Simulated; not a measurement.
# BAs (F-43m): notebook

Aim: see how the results for BAs move with the level of theory and the settings. Levels: LDA+D4, PBE+D4, PBEsol+D3(BJ), LC-wPBE, BLYP. Tasks: electron localisation function, single point, atomic charges, relaxation of the atoms.

Everything below comes from runs of the program. Logs are shortened: lines on timing, memory, paths and dates and some standing lists are left out, and cuts for length are marked.

## 1. The crystal as given

Symmetry: F-43m, No. 216, cubic system. Conventional cell: a = 4.777 Å, b = 4.777 Å, c = 4.777 Å, α = 90.00°, β = 90.00°, γ = 90.00°. As (site symmetry -43m) is surrounded by 4 B at 2.07 Å. B (site symmetry -43m) is surrounded by 4 As at 2.07 Å.

## 2. Electron localisation function, LDA+D4, spin-orbit coupling, no magnetisation

Input file input.yaml:

```yaml
crystal:
  lattice:
    - [0.0, 2.3885, 2.3885]
    - [2.3885, 0.0, 2.3885]
    - [2.3885, 2.3885, 0.0]
  atoms:
    - { symbol: As, position: [0.75, 0.75, 0.75] }
    - { symbol: B, position: [0.0, 0.0, 0.0] }
hamiltonian:
  xc: lda
  pseudopotentials: { kind: paw_fr }
  dispersion: d4
magnetization:
  noncollinear: true
  spin_orbit: true
kpoints:
  mp_grid: { grid: [10, 10, 10], shift: [0.5, 0.5, 0.5] }
scf:
  occupations: { method: tetrahedron }
  mixing: { algorithm: anderson, beta: 0.2 }
output:
  forces: true
  stress: true
  write_density: true
  write_potential: true
  elf: true
  volumetric_format: npy
```

Potentials or basis: built-in PAW.

The run is started by

```
> dft run input.yaml --threads 1 --pin off --max-ram 2560MiB --backend cpu --events-out ev --progress --plain --runs-dir out
```

The program printed:

```text
Warning: output.forces, output.stress, relax.cell or npt_langevin: where a Kohn–Sham band that disperses or a degenerate level is filled in part under the method tetrahedron, the forces or the stress that this run publishes need not agree with its energy (scf.occupations.method in the input reference, under Limitations); prefer a smearing scheme for the forces or the stress
Warning: crystal.symmetry: narrowed to the stabiliser of the k-point mesh — unitary ops 24 → 6, anti-unitary 24 → 6; excluded 36 operations that carry a point of the 10×10×10 mesh (shift [0.5, 0.5, 0.5]) off the mesh (the run samples exactly the mesh kpoints.mp_grid names, as under crystal.symmetry.detect: false, and its converged state has the mesh's symmetry, not the crystal's; ε∞, the Born charges and the force constants of a linear response (`dielectric:` by the response, `phonons.method: dfpt`) are averaged over those of the crystal's operations that the state keeps within a tolerance, where `mesh_tensors`, `unaveraged_element` or `gamma_mean_max_change_ev_ang2` stands beside them; a row that `dielectric.field_direction` solves alone is averaged likewise, with nothing beside; a Γ-centred mesh of equal divisions is mapped onto itself by every operation and keeps the whole group, as does a half-shifted one under kpoints.further_shifts: images)
Warning: the engine holds no damping parameters fitted to this dispersion correction and functional, so the run takes those fitted to pbe (hamiltonian.dispersion, under Limitations)
Warning: RAYON_NUM_THREADS=1 ignored (pool sized by the plan → 1); use --threads N
Engine: dft, aarch64-unknown-linux-gnu
Pseudopotentials: kind: paw_fr
Pseudopotential: As, paw_fr, valence charge 15, recommended cutoff 420 eV (normal), As.paw#standard-fr
Pseudopotential: B, paw_fr, valence charge 3, recommended cutoff 420 eV (normal), B.paw#standard-fr
Functional definition: SPW92
  exchange = slater_x
  correlation = pw_c
non-collinear run that drives no moment, with spin-orbit: no starting moment large enough to seed its density (crystal.atoms[].spin), no starting occupations that ask for one, no magnetisation constraint and no magnetic field, so the semilocal B_xc is pinned to zero
Crystal: 2 atoms, lattice volume = 27.252 Å³
Basis set: ecut = 420 eV, 531 PW (Γ)
Bands: 26, of which v1, the nominal top of the filled ones, is band 18 counted from 1 (17 counted from 0)
Symmetry: 6 space group operations + 6 with time reversal
k-points: 110 of 1000 (time reversal used)
Projection manifold: j_resolved (fully-relativistic pseudo-atomic orbitals)
Non-local potential: As, projectors of the file, l = 0: 2, l = 1: 4, l = 2: 6, l = 3: 2
Non-local potential: B, projectors of the file, l = 0: 2, l = 1: 4, l = 2: 2
PAW form: soft (Blöchl's): semilocal exchange-correlation on the pseudo side does not see the compensation charge
PAW frozen core: As, regenerated for the run's functional, and the local potential with it (the file was generated under x = pbe(κ = 0.804, μ = 0.2195149727645171), c = pbe(β = 0.06672455060314922))
PAW frozen core: B, regenerated for the run's functional, and the local potential with it (the file was generated under x = pbe(κ = 0.804, μ = 0.2195149727645171), c = pbe(β = 0.06672455060314922))
PAW one-centre angular grid: As, 590 points (default); XC on 64 Gauss nodes
PAW one-centre angular grid: B, 110 points (default); XC on 64 Gauss nodes
Initial density: superposition of atomic densities (chi_scale 0.1, normalization cell, long waves kept (reshape's long-wave potential 0.00 eV rms))
Initial wavefunctions: pseudopotential atomic-orbital guess
Functional: x = slater, c = lda
SCF iter   1: F=—  HF=-4925.038768 eV  |F-HF|=—  |Δ(HF+E_count)|=         —  Δρ=7.48e-2  dr2=1.92e0  dr2_m=0.00e0 (ungated)  ethr=3.10e-3  |M|=0.00e0 ∫|m|=0.00e0 μB  |m|>n=0.0e0 m-floor=0.0e0 τ_xc=0.0e0  β_m=0.20  ⟨swp⟩=6.8  Hψ=14857  notcnv=0
preconditioner: auto → none  [insulator: Δε(μ)=1.924 eV  Ē_g=12.423 eV  n_scr=8 (ndim 8)  ℏωp=20.1 eV  f_vac=0.000  ε∞_Penn≈3.6]
SCF iter   2: F=—  HF=-4924.624646 eV  |F-HF|=—  |Δ(HF+E_count)|=   4.14e-1  Δρ=4.76e-2  dr2=6.94e-1  dr2_m=0.00e0 (ungated)  ethr=3.10e-3  |M|=0.00e0 ∫|m|=0.00e0 μB  |m|>n=0.0e0 m-floor=0.0e0 τ_xc=0.0e0  β_m=0.20  ⟨swp⟩=2.0  Hψ=4406  notcnv=0  defer=316  κ⁻¹=1.0e0(r=1)
SCF iter   3: F=—  HF=-4924.408163 eV  |F-HF|=—  |Δ(HF+E_count)|=   2.16e-1  Δρ=1.86e-2  dr2=7.14e-2  dr2_m=0.00e0 (ungated)  ethr=3.10e-3  |M|=0.00e0 ∫|m|=0.00e0 μB  |m|>n=0.0e0 m-floor=0.0e0 τ_xc=0.0e0  β_m=0.20  ⟨swp⟩=2.0  Hψ=3924  notcnv=0  defer=316  κ⁻¹=1.1e-3(r=2)
SCF iter   4: F=—  HF=-4924.388377 eV  |F-HF|=—  |Δ(HF+E_count)|=   1.98e-2  Δρ=4.56e-3  dr2=3.61e-3  dr2_m=0.00e0 (ungated)  ethr=3.97e-4  |M|=0.00e0 ∫|m|=0.00e0 μB  |m|>n=0.0e0 m-floor=0.0e0 τ_xc=0.0e0  β_m=0.20  ⟨swp⟩=2.1  Hψ=4134  notcnv=0  defer=316  κ⁻¹=3.3e-6(r=3)
SCF iter   5: F=—  HF=-4924.387845 eV  |F-HF|=—  |Δ(HF+E_count)|=   5.32e-4  Δρ=3.10e-3  dr2=1.41e-3  dr2_m=0.00e0 (ungated)  ethr=2.01e-5  |M|=0.00e0 ∫|m|=0.00e0 μB  |m|>n=0.0e0 m-floor=0.0e0 τ_xc=0.0e0  β_m=0.20  ⟨swp⟩=2.0  Hψ=3168  notcnv=0  defer=316  κ⁻¹=3.2e-6(r=4)
SCF iter   6: F=—  HF=-4924.387465 eV  |F-HF|=—  |Δ(HF+E_count)|=   3.81e-4  Δρ=4.43e-4  dr2=1.75e-5  dr2_m=0.00e0 (ungated)  ethr=7.86e-6  |M|=0.00e0 ∫|m|=0.00e0 μB  |m|>n=0.0e0 m-floor=0.0e0 τ_xc=0.0e0  β_m=0.20  ⟨swp⟩=2.0  Hψ=5104  notcnv=0  defer=316  κ⁻¹=1.6e-8(r=5)
SCF iter   7: F=—  HF=-4924.387435 eV  |F-HF|=—  |Δ(HF+E_count)|=   2.95e-5  Δρ=3.65e-4  dr2=4.20e-5  dr2_m=0.00e0 (ungated)  ethr=9.74e-8  |M|=0.00e0 ∫|m|=0.00e0 μB  |m|>n=0.0e0 m-floor=0.0e0 τ_xc=0.0e0  β_m=0.20  ⟨swp⟩=2.9  Hψ=5802  notcnv=0  defer=316  κ⁻¹=3.9e-9(r=6)
SCF iter   8: F=—  HF=-4924.387421 eV  |F-HF|=—  |Δ(HF+E_count)|=   1.38e-5  Δρ=3.04e-5  dr2=1.08e-7  dr2_m=0.00e0 (ungated)  ethr=9.74e-8  |M|=0.00e0 ∫|m|=0.00e0 μB  |m|>n=0.0e0 m-floor=0.0e0 τ_xc=0.0e0  β_m=0.20  ⟨swp⟩=2.7  Hψ=4257  notcnv=0  defer=316  κ⁻¹=4.7e-10(r=7)
SCF iter   9: F=-4924.387421 eV  HF=-4924.387421 eV  |F-HF|=1.69e-8  |Δ(HF+E_count)|=   3.47e-7  Δρ=5.20e-6  dr2=7.90e-9  dr2_m=0.00e0 (ungated)  ethr=5.56e-10  |M|=0.00e0 ∫|m|=0.00e0 μB  |m|>n=0.0e0 m-floor=0.0e0 τ_xc=0.0e0  ⟨swp⟩=10.9  Hψ=17052  notcnv=0
SCF 1 converged in 9 iterations: F = -4924.387421 eV  dr2 = 7.90e-9
SCF converged after 9 iterations
Stability not checked: this state was not tested for a lower state beside it, because cold or Methfessel-Paxton smearing, or corrected tetrahedra, fill the levels in a way that the test cannot read (fill_not_monotonic; see scf.lower_state_search)
Magnetization: |M| = 0.0000 μB,  M = (+0.0000, +0.0000, +0.0000) μB
Absolute magnetization: 0.0000 μB (∫|m|)
  site 0: m = (+0.0000, +0.0000, +0.0000) μB, |m| = 0.0000 μB  (R = 0.85 Å)
  site 1: m = (+0.0000, +0.0000, +0.0000) μB, |m| = 0.0000 μB  (R = 0.85 Å)
Free energy (F): -4924.387421 eV
Harris-Foulkes:  -4924.387421 eV  (|F-HF|=1.69e-8)
Internal energy: -4924.387421 eV  (E = F + TS)
E sigma→0 (E₀):  -4924.387421 eV
Fermi energy:    10.824161 eV
--- Per-component energies (eV) ---
  E_band       = -216.186269
  E_kinetic    = 152.627576
  E_local      = -1703.156987  (includes V_loc(G=0)·N_el)
  E_nonlocal   = -651.674401
  E_hartree    = 941.510033
  E_xc         = -111.071074
  E_vxc        = -117.901752  (∫ρ·V_xc dr)
  E_paw        = -1828.223338  (= ΣΔE_a)
  E_vpaw       = 220.899108  (= ΣTr[D̂ρ^β])
  E_aug_tail   = 0.000008  (compensation charges beyond the density's cutoff)
  E_ewald      = -1725.774997
  E_disp       = -0.751574  (pairwise vdW)
  E_core_change = 2.127331  (= ΣΔE_core)
  E_smearing   = -0.000000  (= −TS)
  E_closure    = -0.000000  (closes the sum)
  Σ components = -4924.387421   (vs F -4924.387421, Δ=0.00e0)
--- Forces (eV/Å), atoms counted from 1 ---
  atom   1  As    -0.00042746    -0.00042746    -0.00042746
  atom   2  B      0.00042769     0.00042769     0.00042769
  max |Σ_I F_I| component: 2.29e-7 eV/Å
--- Stress (GPa, compression-positive) ---
       -8.335781      -0.004721      -0.004721
       -0.004721      -8.335781      -0.004721
       -0.004721      -0.004721      -8.335781
  P = ⅓ Tr σ = -8.3358 GPa (-83.358 kbar)
--- Band table (eV; the first three rows and the last of 110) ---
  k-point 0: bands = ["-25.4826", "-25.4825", "-25.4825", "-25.4824", "-24.7631", "-24.7631", "-24.7490", "-24.7490", "-24.7490", "-24.7487", "-4.5087", "-4.5087", "10.3779", "10.3779", "10.7128", "10.7128", "10.8233", "10.8242", "14.0604", "14.0604", "14.2554", "14.2554", "14.2775", "14.2783", "15.7245", "15.7245"]
  k-point 1: bands = ["-25.4826", "-25.4821", "-25.4817", "-25.4816", "-24.7623", "-24.7623", "-24.7492", "-24.7491", "-24.7483", "-24.7477", "-4.2912", "-4.2911", "9.0005", "9.0408", "9.9155", "9.9765", "10.6267", "10.6322", "14.2876", "14.2884", "14.4254", "14.4317", "14.8986", "14.9427", "16.7053", "16.7405"]
  k-point 2: bands = ["-25.4823", "-25.4815", "-25.4801", "-25.4800", "-24.7607", "-24.7605", "-24.7495", "-24.7494", "-24.7466", "-24.7457", "-3.7589", "-3.7587", "6.6923", "6.7062", "9.3174", "9.3503", "10.0924", "10.0967", "14.1476", "14.1563", "15.0636", "15.0676", "15.5991", "15.6205", "18.1022", "18.1125"]
  k-point 109: bands = ["-25.4808", "-25.4807", "-25.4767", "-25.4759", "-24.7575", "-24.7567", "-24.7494", "-24.7492", "-24.7422", "-24.7421", "-1.5949", "-1.5937", "2.2395", "2.2474", "8.0378", "8.0723", "8.8106", "8.8143", "14.0692", "14.0754", "15.5840", "15.5878", "16.0972", "16.0981", "19.8730", "19.9233"]
```

Wall time 15 s (1 thread of Arm Neoverse V2, shared host); peak memory 0.45 GiB.

What came out:

```yaml
Free_energy: -4924.3874 eV
Pressure: -8.3 GPa
Band_gap_on_the_k_mesh: 1.29 eV, indirect (least direct gap 3.24 eV)
```

Caveat: the PAW data sets come from PBE, with cores solved anew for the run's functional, which leaves a small shift of forces and pressure; with tetrahedron occupations forces and stress needn't match the slope of the energy; the dispersion damping was fitted for another functional or another form of the correction.

(Continued in part 2 of 2.)
